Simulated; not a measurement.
**LaH3**

The computed numbers are results of PBE, scalar-relativistic (no spin polarisation) in a plane-wave PAW code at 420 eV, 12×12×12 k-mesh, Gaussian smearing of 0.05 eV; PAW files: the program's generated set soft_2.

```
H La
1.0
    -1.96836    1.96836    2.78612
     1.96836   -1.96836    2.78612
     1.96836    1.96836   -2.78612
H La
3 1
Cartesian
  0.0000 1.9684 1.3931
  1.9684 0.0000 1.3931
  0.0000 0.0000 2.7861
  0.0000 0.0000 0.0000
```

The chain of runs began from a structure of the Materials Project database, expanded in volume; all values here are this work's own. Such entries can be computed or ordered models and not known phases.

The cell above was scaled in volume, and shape and atoms were relaxed at each volume within its symmetry. Energies are counted from the cell above.

```
V (Å³/atom)  ΔE (meV/atom)  P from the stress (GPa)
     10.201           8.76                     4.95
     10.363           4.52                     3.47
     10.579           1.09                     1.65
     10.795           0.00                     0.00
     11.011           1.02                    -1.50
     11.226           3.98                    -2.86
     11.550          11.64                    -4.67
     11.874          22.71                    -6.24
```

**Question.** Do the energies and the pressures agree? Compare −ΔE/ΔV between neighbouring points (1 meV/Å³ = 0.1602 GPa) with the mean of their pressures.

**Answer.** 
| interval (Å³/atom) | −ΔE/ΔV (GPa) | mean P (GPa) |
| --- | --- | --- |
| 10.20 to 10.36 | 4.2 | 4.2 |
| 10.36 to 10.58 | 2.5 | 2.6 |
| 10.58 to 10.79 | 0.8 | 0.8 |
| 10.79 to 11.01 | -0.8 | -0.8 |
| 11.01 to 11.23 | -2.2 | -2.2 |
| 11.23 to 11.55 | -3.8 | -3.8 |
| 11.55 to 11.87 | -5.5 | -5.5 |
They differ by 0.02 GPa at most.

**Question.** What do the two routes give for V0, B0 and B0′?

**Answer.** A third-order Birch–Murnaghan fit of the energies: V0 = 10.79 Å³/atom, B0 = 79 GPa, B0′ = 3.8. A polynomial of P in ln V, with B = −dP/d ln V at P = 0: V0 = 10.79 Å³/atom, B0 = 79 GPa, B0′ = 3.8.

B0·V0 = 78.6 GPa × 10.79 Å³ = 5.30 eV/atom sets the scale: near the minimum ΔE ≈ ½ B0 V0 x², with x = V/V0 − 1, and a pressure of 0.8 GPa squeezes the volume by about 1 %. At the ends of the curve: x = −5.5 % predicts 8.0 meV/atom and the run gives 8.8; x = +10.0 % predicts 26.5 meV/atom and the run gives 22.7. The lopsidedness is anharmonic: atoms resist being pushed together more than being pulled apart.

Scalar-relativistic only: spin–orbit splittings of the heavy atoms' levels are missing. The run is a metal.

Wall time of the runs with 4 atoms in the input, where recorded: PBE fixed-volume relaxation (7 runs), 5.8 to 7.5 s each; PBE single point, 23 s. They ran on 4 threads of Intel Xeon Platinum 8259CL (Skylake/Cascade Lake). Launch command: `dft run input.yaml --threads 4 --pin off --max-ram 7168MiB --backend cpu --events-out ev --progress --plain --runs-dir out`. This isn't a like-for-like benchmark. The hosts were shared, so the times are rough. The program was a development build.
